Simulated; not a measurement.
Li₃Hg (Fm-3m)

All numbers below come from DFT r2SCAN, scalar-relativistic, plane waves, PAW.

Cutoff 500 eV; k points 12×12×12 on the computed 4-atom cell (Γ-centred); Gaussian smearing, width 0.10 eV; no spin polarisation.

The structure is relaxed at this level of theory with its symmetry kept. Whether it is the stable form of this composition wasn't checked.

Space group Fm-3m (No. 225). a = 6.504 Å, b = 6.504 Å, c = 6.504 Å, α = 90.00°, β = 90.00°, γ = 90.00°
| atom | site | symmetry | x | y | z |
| --- | --- | --- | --- | --- | --- |
| Li | 8c | -43m | 0.2500 | 0.7500 | 0.7500 |
| Li | 4b | m-3m | 0.5000 | 0.0000 | 0.0000 |
| Hg | 4a | m-3m | 0.0000 | 0.0000 | 0.0000 |

(1) Formation energy from the elements' standard states (Br, Hg as crystals; uncorrected)?

(2) Density of states at the Fermi level?

(3) Bulk modulus?

(4) Its pressure derivative?

(5) Bader charges (e)?

Spin-orbit coupling is left out, which matters for the bands of heavy elements.

## Answers

(1) -0.285 eV/atom.

(2) 1.56 states/eV per cell.

(3) 26.7 GPa.

(4) 4.1.

(5) Li (2 in the cell) 0.85, Li (1 in the cell) 0.85, Hg (1 in the cell) -2.54.

Time and hardware: 8 of the runs behind this took 5.8 to 57 s of wall time each (median 14 s), on one thread (processor not recorded). For example: r2SCAN single point (5 runs), 13 to 57 s each; r2SCAN cell relaxation, 42 s. Each time covers all that its run computed. The program was a development build.
